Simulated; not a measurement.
GaP: how the energy converges with the cutoff

GaP, P1, a = 6.726 Å, b = 6.735 Å, c = 6.659 Å, α, β, γ = 34.1°, 34.0°, 33.7°. The program: PBE, PAW, cutoff varied, Γ-centred 8×8×8 mesh on 4 atoms, Gaussian smearing 0.02 eV; no spin polarisation. Single points at one geometry with displaced atoms, the cutoff alone changed; ΔE is the energy at zero smearing over the run at 600 eV. The runs up to 350 eV lie under the cutoff recommended for these PAW datasets.

| cutoff (eV) | ΔE (meV/atom) |
| --- | --- |
| 200 | 4385.30 |
| 250 | 707.83 |
| 300 | 79.86 |
| 350 | 7.55 |
| 420 | ? |

Assume ΔE falls exponentially with the cutoff, fit y = ln ΔE against x, the cutoff in eV, to the other rows, and predict the missing value.

y = 8.386, 6.562, 4.380, 2.022. Means x = 275.0, y = 5.3375; Σ(Δx)² = 12500, ΣΔxΔy = -531.8; the slope is their ratio. y = 17.04 − 0.04255 x, a factor of ten per 54 eV. At 420 eV this gives ΔE = 0.44 meV/atom. The run gave 1.01, a ratio of 0.44. Between neighbouring rows the decay runs from a factor of ten per 49 eV to one per 80 eV, so one exponential is only a rough guide.

This form isn't the usual stable structure of the compound.

Cost: 6 runs of about 2.6 core-minutes in all, on Intel Xeon Platinum 8488C (Sapphire Rapids) (shared hosts).